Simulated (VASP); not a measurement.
Set up this calculation in VASP 6.6.1, as the native input.

- Task: relaxation of cell and atoms
- Functional: PBE
- Dispersion: D3(BJ)
- Potentials or basis: VASP PAW PBE potentials, release 64 (Ti_sv, Ru_pv)
- Cutoff: 600 eV
- k mesh: 18 × 18 × 18
- Occupations: gaussian, width 0.1 eV
- Spin: no spin polarisation
- Dipole correction: no
- Further INCAR settings: ALGO = Normal; EDIFF = 1e-06; IBRION = 2; EDIFFG = -0.01; NSW = 100; ISIF = 3

The structure of TiRu lies in POSCAR:

```
TiRu
1.0
    3.0471255833      0.0000000000      0.0000000000
    0.0000000000      3.0471255833      0.0000000000
    0.0000000000      0.0000000000      3.0471255833
Ti Ru
1 1
Direct
    0.0000000000      0.0000000000      0.0000000000
    0.5000000000      0.5000000000      0.5000000000
```

The cell comes from a database or a generator and needn't be the stable form of this composition.

One way to write it, as run:

INCAR

```
PREC = Accurate
ENCUT = 600
EDIFF = 1E-6
ISMEAR = 0
SIGMA = 0.1
LREAL = False
LASPH = True
NELM = 60
ALGO = Normal
ISIF = 3
LWAVE = False
LCHARG = False
GGA = PE
IVDW = 12
IBRION = 2
NSW = 100
EDIFFG = -0.01
```

KPOINTS

```
Automatic mesh
0
Gamma
  18 18 18
```

Potentials or basis: VASP PAW PBE potentials, release 64 (Ti_sv, Ru_pv).

Launch:

```sh
$ cat potpaw_PBE.64/Ti_sv/POTCAR potpaw_PBE.64/Ru_pv/POTCAR > POTCAR
$ mpirun -np 1 vasp_std > vasp.out
```

Results of the run:

```json
{"Relaxed volume": "14.13 Å³/atom", "Relaxed cell": "a = 3.046 Å, b = 3.046 Å, c = 3.046 Å, α = 90.00°, β = 90.00°, γ = 90.00°", "Space group after relaxing (to 0.05 Å)": "Pm-3m (No. 221)", "Energy gained by relaxing": "0.0 meV/atom", "Ionic steps": "3", "Pressure after relaxing": "0.0 GPa", "Band gap on the k mesh": "none (metal or under the smearing width)", "Dispersion energy per atom": "-0.663 eV"}
```

Caveat: pairwise dispersion overbinds metals, which lowers pressure and volume.

Wall time 120 s on 1 thread of AMD EPYC 9R45 96-Core Processor (Zen 5), on a shared host, peak memory 0.24 GiB.
